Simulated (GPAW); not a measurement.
# TaS2 (P-3m1) in GPAW: a series of runs

The runs below take TaS2 through single point, relaxation of cell and atoms, with PBE, PBE+D3(BJ), revPBE.

Program: GPAW 26.7.0. These are calculated values, not measurements. Logs are shortened: lines on timing, memory, paths and dates and some standing lists are left out, and cuts for length are marked. The log counts tension as positive stress, the text compression.

**1. The structure**

Symmetry: P-3m1, No. 164, trigonal system. The conventional cell has a = 3.350 Å, b = 3.350 Å, c = 5.860 Å, α = 90.00°, β = 90.00°, γ = 120.00°. Ta (site symmetry -3m) has 6 S at 2.43 Å as nearest neighbours. Around S (site symmetry 3m) lie 3 Ta at 2.43 Å.

**2. Single point, PBE**

run.py reads:

```python
from ase.dft.bandgap import bandgap
from ase.io import read, write
from ase.units import GPa
from gpaw import GPAW, PW

atoms = read('POSCAR')

calc = GPAW(mode=PW(600),
            xc='PBE',
            kpts={'size': (9, 9, 5), 'gamma': True},
            occupations={'name': 'methfessel-paxton', 'order': 0, 'width': 0.027000000000000003},
            nbands=25,
            convergence={'density': 1e-05, 'energy': 1e-05},
            maxiter=150,
            txt='gpaw.txt')
atoms.calc = calc
energy = atoms.get_potential_energy()
forces = atoms.get_forces()
stress = atoms.get_stress()
calc.write('gs.gpw')
write('result.traj', atoms)
print(f'Energy: {energy:.6f} eV')
print('Forces (eV/A):')
print(forces.round(4))
print('Stress (GPa):', (stress / GPa).round(3))
print('Fermi level:', round(calc.get_fermi_level(), 4), 'eV')
print(f'Gap: {bandgap(calc)[0]:.4f} eV, direct: {bandgap(calc, direct=True)[0]:.4f} eV')
```

POSCAR reads:

```
TaS2
1.0
    3.3500000000      0.0000000000      0.0000000000
   -1.6750000000      2.9011851027      0.0000000000
    0.0000000000      0.0000000000      5.8600000000
Ta S
1 2
Direct
    0.0000000000      0.0000000000      0.0000000000
    0.6666666667      0.3333333333      0.7500000000
    0.3333333333      0.6666666667      0.2500000000
```

Potentials or basis: GPAW PAW data sets (gpaw-data 1.2.1), pw.

On the command line:

```console
$ OMP_NUM_THREADS=1 python run.py
```

gpaw.txt:

```text
__  _  _
 | _ |_)|_||  |
 |__||  | ||/\| - 26.7.0

Input parameters:
  mode=PW(ecut=600.0),
  convergence={'density': 1e-05, 'energy': 1e-05},
  kpts=MonkhorstPack(size=(9, 9, 5), gamma=True),
  maxiter=150,
  nbands=25,
  occupations=Occupations(name='methfessel-paxton', order=0, width=0.027000000000000003),
  xc=XC(name='PBE')

Diagonalizing LCAO Hamiltonian
Converting LCAO to pw mode

            S

         S

       Ta

Atoms  # Å, Bohr magnetons
|   | symbol |         x |        y |        z |    initial magnetic moments |
|---|--------|-----------|----------|----------|-----------------------------|
| 0 |     Ta |  0.000000 | 0.000000 | 0.000000 | ( 0.0000,  0.0000,  0.0000) |
| 1 |      S |  1.675000 | 0.967062 | 4.395000 | ( 0.0000,  0.0000,  0.0000) |
| 2 |      S | -0.000000 | 1.934123 | 1.465000 | ( 0.0000,  0.0000,  0.0000) |

Unit cell  # Å
| periodic |         x |        y |        z |  lengths |     angles |
|----------|-----------|----------|----------|----------|------------|
|      yes |  3.350000 | 0.000000 | 0.000000 | 3.350000 |  90.000000 |
|      yes | -1.675000 | 2.901185 | 0.000000 | 3.350000 |  90.000000 |
|      yes |  0.000000 | 0.000000 | 5.860000 | 5.860000 | 120.000000 |

Number of symmetries: 12
Symmetry operations  # r_c * U_cc + t_c -> r_c
|    | kind |            matrix            |
|----|------|------------------------------|
|  0 |  σ   |  1, 1, 0,  0,-1, 0,  0, 0, 1 |
|  1 |  S6  |  1, 1, 0, -1, 0, 0,  0, 0,-1 |
|  2 |  E   |  1, 0, 0,  0, 1, 0,  0, 0, 1 |
|  3 |  C2  |  1, 0, 0, -1,-1, 0,  0, 0,-1 |
|  4 |  C2  |  0, 1, 0,  1, 0, 0,  0, 0,-1 |
|  5 |  C3  |  0, 1, 0, -1,-1, 0,  0, 0, 1 |
|  6 |  S6  |  0,-1, 0,  1, 1, 0,  0, 0,-1 |
|  7 |  σ   |  0,-1, 0, -1, 0, 0,  0, 0, 1 |
|  8 |  σ   | -1, 0, 0,  1, 1, 0,  0, 0, 1 |
|  9 |  i   | -1, 0, 0,  0,-1, 0,  0, 0,-1 |
| 10 |  C3  | -1,-1, 0,  1, 0, 0,  0, 0, 1 |
| 11 |  C2  | -1,-1, 0,  0, 1, 0,  0, 0,-1 |

BZ-sampling:
  Number of BZ points: 405
  Number of IBZ points: 50

  Monkhorst-Pack size: [9, 9, 5]
  Monkhorst-Pack shift: [0, 0, 0]

K-points  # in reciprocal-cell coordinates
|     |                                coordinates |     weight |
|-----|--------------------------------------------|------------|
|   0 | (  0.00000000,   0.00000000,   0.00000000) | 0.00246914 |
|   1 | (  0.00000000,   0.00000000,   0.20000000) | 0.00493827 |
|   2 | (  0.00000000,   0.00000000,   0.40000000) | 0.00493827 |
|   3 | (  0.11111111,   0.00000000,  -0.40000000) | 0.01481481 |
|   4 | (  0.11111111,   0.00000000,  -0.20000000) | 0.01481481 |
|   5 | (  0.11111111,   0.00000000,   0.00000000) | 0.01481481 |
|   6 | (  0.11111111,   0.00000000,   0.20000000) | 0.01481481 |
|   7 | (  0.11111111,   0.00000000,   0.40000000) | 0.01481481 |
|   8 | (  0.22222222,  -0.11111111,   0.00000000) | 0.01481481 |
|   9 | (  0.22222222,  -0.11111111,   0.20000000) | 0.02962963 |
| ... |                                            |            |
|  49 | (  0.44444444,   0.44444444,   0.40000000) | 0.02962963 |

Plane wave coefficients: 1931
Cutoff: 600.0 eV

Spin-components: 1 (collinear spins)
Bands:           25
Projectors:      16
Spin-degeneracy: 2
Datatype:        complex128

Parallelization:
  kpt:    1
  domain: 1
  band:   1

Density:
  Valence electrons: 25.0
  Components: 1
  Grid points: [20 20 35]
  Charge: 0.0  # |e|

Potential:
  Grid points: [20 20 35]

species:
  Ta:
    name:    Tantalum
    Z:       73.0
    valence: 13
    core:    60
    charge:  0.0  # [|e|]
    compensation charges:
      type: gauss
      rc: 0.42  # [Å]
      lmax: 2
    cutoffs:
      filter: 2.36  # [Å]
      core: 3.45  # [Å]
    projectors
    | kind |    occ | energy [eV] | rcut [Å] |
    |------|--------|-------------|----------|
    |   5s |  2.000 |     -72.790 |    1.365 |
    |   6s |  2.000 |      -5.429 |    1.365 |
    |   5p |  6.000 |     -39.427 |    1.349 |
    |   6p |  0.000 |      -1.396 |    1.349 |
    |   5d |  3.000 |      -3.603 |    1.307 |
    |    d |        |      23.609 |    1.307 |

    Using partial waves for Ta as LCAO basis

  S:
    name:    Sulfur
    Z:       16.0
    valence: 6
    core:    10
    charge:  0.0  # [|e|]
    compensation charges:
      type: gauss
      rc: 0.24  # [Å]
      lmax: 2
    cutoffs:
      filter: 1.77  # [Å]
      core: 1.66  # [Å]
    projectors
    | kind |    occ | energy [eV] | rcut [Å] |
    |------|--------|-------------|----------|
    |   3s |  2.000 |     -17.254 |    0.974 |
    |   3p |  4.000 |      -7.008 |    0.979 |
    |    s |        |       9.957 |    0.974 |
    |    p |        |      20.203 |    0.979 |
    |    d |        |       0.000 |    0.900 |

    Using partial waves for S as LCAO basis

Reference energy: -445887.681196  # eV

eigensolver:
  PPCG
  Converge bands: occupied
  niter=2

density mixing:
  MSR1-Mixer
  Pratt-step length: 0.05
  Maximum mixing coefficient: 0.75
  Old densities: 10
  SVD Regularization: 0.005
  Good broyden scale: 1.0
  Trust region scale: 1.0
  Backstep threshold: 4.0
  History deletion threshold: 6.0
  Fourier metric: weight=20.0, sigma=0.015

occupation numbers:
  Methfessel-Paxton:
    width: 0.0270  # eV
    order: 0

poisson solver:
  ecut: 4800.0  # eV

xc functional:
  name: PBE with 2 nearest neighbor stencil

convergence criteria:
- Maximum integral of absolute [dens]ity change: 1e-05 electrons / valence electron
- Maximum [total energy] change in last 3 cyles: 1e-05 eV / valence electron
- Maximum integral of absolute [eigenst]ate change: 4e-08 eV^2 / valence electron
maximum number of iterations: 150

SCF iterations
|iter     | |      energy | eigst |  dens |
|---------|-|-------------|-------|-------|
|iter:   1| |  -21.551790 | +0.24 |       |
|iter:   2| |  -21.448350 | -1.76 | -1.11 |
|iter:   3| |  -21.042705 | -1.53 | -1.16 |
|iter:   4| |  -21.038263 | -2.67 | -1.63 |
|iter:   5| |  -21.028852 | -3.32 | -1.84 |
|iter:   6| |  -21.027985 | -3.76 | -2.09 |
|iter:   7| |  -21.027983 | -5.61 | -3.17 |
|iter:   8| |  -21.027986c| -6.68 | -3.68 |
|iter:   9| |  -21.027986c| -8.09c| -4.48 |
|iter:  10| |  -21.027986c| -8.84c| -5.30c|

Converged in 10 steps
Energy contributions relative to reference atoms: (reference = -445887.681196)

Energy contributions:
  Kinetic:          30.763863
  Coulomb:         -31.033925
  Zero:             -0.025595
  External:          0.000000
  Xc:              -20.731822
  Entropy:          -0.001014
  Spinorbit:         0.000000
  ----------------------------
  Free energy:     -21.028494
  Extrapolated:    -21.027986

dipole moment: (-6.014708, -10.417780, -21.042501)  # |e|*Ang

Fermi level: 8.046
Eigenvalues  # (at kpt = [0.000, 0.000, 0.000])
| band index |      eig [eV] | occ [0-2] |
|------------|---------------|-----------|
|          0 |       -60.557 |     2.000 |
|        ... |               |           |
|          4 |        -7.099 |     2.000 |
|          5 |        -5.031 |     2.000 |
|          6 |         1.084 |     2.000 |
|          7 |         3.796 |     2.000 |
|          8 |         3.796 |     2.000 |
|          9 |         6.705 |     2.000 |
|         10 |         7.249 |     2.000 |
|         11 |         7.249 |     2.000 |
|         12 |         8.071 |     0.204 |
|         13 |         8.071 |     0.203 |
|         14 |         8.330 |     0.000 |
|         15 |        12.136 |     0.000 |
|         16 |        12.136 |     0.000 |
|         17 |        13.236 |     0.000 |
|         18 |        13.637 |     0.000 |
|         19 |        16.963 |     0.000 |
|        ... |               |           |
|         24 |        21.924 |     0.000 |

No gap
No difference between direct/indirect transitions

Forces  # eV/Ang
|        x |        y |        z |
|----------|----------|----------|
| -0.00000 |  0.00000 |  0.00000 |  # Ta   0
|  0.00000 | -0.00000 | -1.29661 |  # S    1
|  0.00000 |  0.00000 |  1.29661 |  # S    2

Stress tensor  # eV/Ang^3
|         x |         y |         z |
|-----------|-----------|-----------|
| -0.048611 |  0.000000 |  0.000000 |
|  0.000000 | -0.048611 |  0.000000 |
|  0.000000 |  0.000000 | -0.079939 |

# Writing to gs.gpw (mode='')
```

Run time: 32 s. Hardware: 1 thread of Arm Neoverse V2, shared host; peak memory 0.2 GiB.

What came out:

* Free energy: -21.0285 eV
* Pressure: 9.5 GPa
* Largest force: 1.297 eV/Å
* Band gap on the k mesh: none (metal or under the smearing width)

Forces in eV/Å, atoms in the order of the input:
```
Ta   0.000  0.000  0.000
S    0.000  0.000 -1.297
S    0.000  0.000  1.297
```

Stress tensor (GPa, compression positive):
```
 7.79  0.00  0.00
 0.00  7.79  0.00
 0.00  0.00 12.81
```

Levels at points of the mesh, in eV from the Fermi level:
| k point | band 11 | band 12 | band 13 | band 14 | band 15 | band 16 |
| --- | --- | --- | --- | --- | --- | --- |
| (0.00, 0.00, 0.00) | -0.80 | -0.80 | 0.02 | 0.02 | 0.28 | 4.09 |

Caveat: this functional lacks dispersion, which binds the layers, so the pressure and a relaxed spacing across them are unreliable; forces of over 1 eV/Å show positions far from the minimum, so gaps and moduli don't describe the material at rest.

**3. Single point, PBE**

Changes to run.py since step 2:

```diff
@@ -1,3 +1,4 @@
+from ase import Atoms
 from ase.dft.bandgap import bandgap
-from ase.io import read, write
+from ase.io import write
 from ase.units import GPa
@@ -5,3 +6,10 @@
 
-atoms = read('POSCAR')
+atoms = Atoms(['Ta', 'S', 'S'],
+              cell=[[3.35, 0.0, 0.0],
+                    [-1.675, 2.9011851027, 0.0],
+                    [0.0, 0.0, 5.86]],
+              scaled_positions=[[0.0, 0.0, 0.0],
+                                [0.6666666667, 0.3333333333, 0.75],
+                                [0.3333333333, 0.6666666667, 0.25]],
+              pbc=True)
 
@@ -10,3 +18,3 @@
             kpts={'size': (9, 9, 5), 'gamma': True},
-            occupations={'name': 'methfessel-paxton', 'order': 0, 'width': 0.027000000000000003},
+            occupations={'name': 'methfessel-paxton', 'order': 0, 'width': 0.028000000000000004},
             nbands=25,
```

Potentials or basis: GPAW PAW data sets (gpaw-data 1.2.1), pw.

On the command line:

```console
$ OMP_NUM_THREADS=1 python run.py
```

Wall time 32 s (1 thread of Arm Neoverse V2, shared host); peak memory 0.2 GiB.

The run converged. Its results:

```
Free energy            : -21.0285 eV
Pressure               : 9.5 GPa
Largest force          : 1.296 eV/Å
Band gap on the k mesh : none (metal or under the smearing width)
```

Forces in eV/Å, atoms in the order of the input:
```
Ta   0.000  0.000  0.000
S    0.000  0.000 -1.296
S    0.000  0.000  1.296
```

Stress tensor (GPa, compression positive):
```
 7.79  0.00  0.00
 0.00  7.79  0.00
 0.00  0.00 12.81
```

Levels at points of the mesh, in eV from the Fermi level:
| k point | band 11 | band 12 | band 13 | band 14 | band 15 | band 16 |
| --- | --- | --- | --- | --- | --- | --- |
| (0.00, 0.00, 0.00) | -0.80 | -0.80 | 0.02 | 0.02 | 0.28 | 4.09 |

Caveat: this functional lacks dispersion, which binds the layers, so the pressure and a relaxed spacing across them are unreliable; forces of over 1 eV/Å show positions far from the minimum, so gaps and moduli don't describe the material at rest. The run has no spin-orbit coupling, so splittings on Ta are missing.

[end of part 1 of 2]
